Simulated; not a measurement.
## Frozen normal mode in SiO₂

All numbers below come from DFT PBEsol, scalar-relativistic, plane waves, PAW. The runs took a 420 eV cutoff, a Γ-centred 6×6×4 mesh and Gaussian smearing (0.05 eV). No spin polarisation. Energies are free energies at this smearing, counted from the undisturbed cell; pressure is positive in compression.

The undisturbed cell (relaxed at this level; this form isn't the usual structure):

```
CELL_PARAMETERS angstrom
5.07972 0.00000 0.00000
-2.53986 4.39916 0.00000
0.00000 0.00000 5.55901
ATOMIC_POSITIONS crystal
Si 0.50000 0.00000 0.00000
Si 0.50000 0.50000 0.33333
Si 0.00000 0.50000 0.66667
O 0.41546 0.20773 0.16667
O 0.20773 0.41546 0.50000
O 0.79227 0.20773 0.83333
O 0.58454 0.79227 0.16667
O 0.79227 0.58454 0.50000
O 0.20773 0.79227 0.83333
```

A zone-centre mode of this cell is frozen in: each atom moves by x times its row below, so x is the largest displacement.
```
atom ux uy uz
 Si1   0.000   0.000   0.069
 Si2   0.000   0.000  -0.011
 Si3   0.000   0.000  -0.058
  O4   0.499  -0.250   0.681
  O5  -0.556   0.179  -0.811
  O6   0.466  -0.165   0.131
  O7  -0.499   0.250   0.681
  O8   0.556  -0.179  -0.811
  O9  -0.466   0.165   0.131
```

```tsv
x (Å)	ΔE (meV/cell)
-0.3000	1543.7
-0.2250	862.1
-0.1500	380.7
-0.0750	94.7
0.0000	0.0
0.0750	94.6
0.1500	379.9
0.2250	861.9
0.2625	1180.0
0.3000	1551.9
```

**Question.** Predict the force along the mode (eV/Å) at each point.

**Answer.**
```tsv
x (Å)	force along the mode (eV/Å)
-0.3000	10.44
-0.2250	7.74
-0.1500	5.10
-0.0750	2.53
0.0000	0.00
0.0750	-2.52
0.1500	-5.10
0.2250	-7.78
0.2625	-9.19
0.3000	-10.65
```

Run times: 10 of the runs behind this (PBEsol single point; inputs of 9 atoms) took 4 to 17 s of wall time each (median 12 s), on 2 threads of Arm Neoverse V1. Launch command: `dft run input.yaml --threads 2 --pin off --max-ram 5120MiB --backend cpu --events-out ev --progress --plain --runs-dir out`. The hosts were shared with other jobs. The program was a development build.
